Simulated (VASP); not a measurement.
Set up this calculation in VASP 6.6.1, as the native input.

```yaml
Task: single point
Functional: PBE
Potentials_or_basis: VASP PAW PBE potentials, release 64 (Zn, Mg, O)
Cutoff: 520 eV
k_mesh: 10 × 10 × 10
Occupations: fermi-dirac, width 0.05 eV
Spin: no spin polarisation
Further_INCAR_settings: ALGO = Normal; EDIFF = 1e-07; NBANDS = 31
```

The structure of Mg3ZnO4 lies in POSCAR:

```
Mg3ZnO4
1.0
    1.5127971401      0.8734138361      9.8561544949
   -1.5127971401      0.8734138361      9.8561544949
    0.0000000000     -1.7468276722      9.8561544949
Zn Mg O
1 3 4
Direct
    0.0000000000      0.0000000000      0.0000000000
    0.2497780000      0.2497780000      0.2497780000
    0.5000000000      0.5000000000      0.5000000000
    0.7502220000      0.7502220000      0.7502220000
    0.1250710000      0.1250710000      0.1250710000
    0.3765170000      0.3765170000      0.3765170000
    0.6234830000      0.6234830000      0.6234830000
    0.8749290000      0.8749290000      0.8749290000
```

The cell comes from a database or a generator and needn't be the stable form of this composition.

The input as run:

INCAR

```
ALGO = Normal
EDIFF = 1E-7
ENCUT = 520
GGA = PE
ISIF = 2
ISMEAR = -1
LASPH = T
LCHARG = T
LELF = T
LREAL = F
LVHAR = T
LWAVE = F
NBANDS = 31
NELM = 100
PREC = Accurate
SIGMA = 0.05
```

KPOINTS

```
k-points
0
Gamma
  10 10 10
```

Potentials or basis: VASP PAW PBE potentials, release 64 (Zn, Mg, O).

The run is started by

```bash
$ cat potpaw_PBE.64/Zn/POTCAR potpaw_PBE.64/Mg/POTCAR potpaw_PBE.64/O/POTCAR > POTCAR
$ mpirun -np 1 vasp_std > vasp.out
```

It gave:

```json
{
  "Pressure": "-0.5 GPa",
  "Largest force": "0.049 eV/Å",
  "Band gap on the k mesh": "3.11 eV, indirect (least direct gap 3.13 eV)"
}
```

Wall time 38 min on 1 thread of Intel(R) Xeon(R) Platinum 8559C (Emerald Rapids) (shared host), peak memory 1.1 GiB.
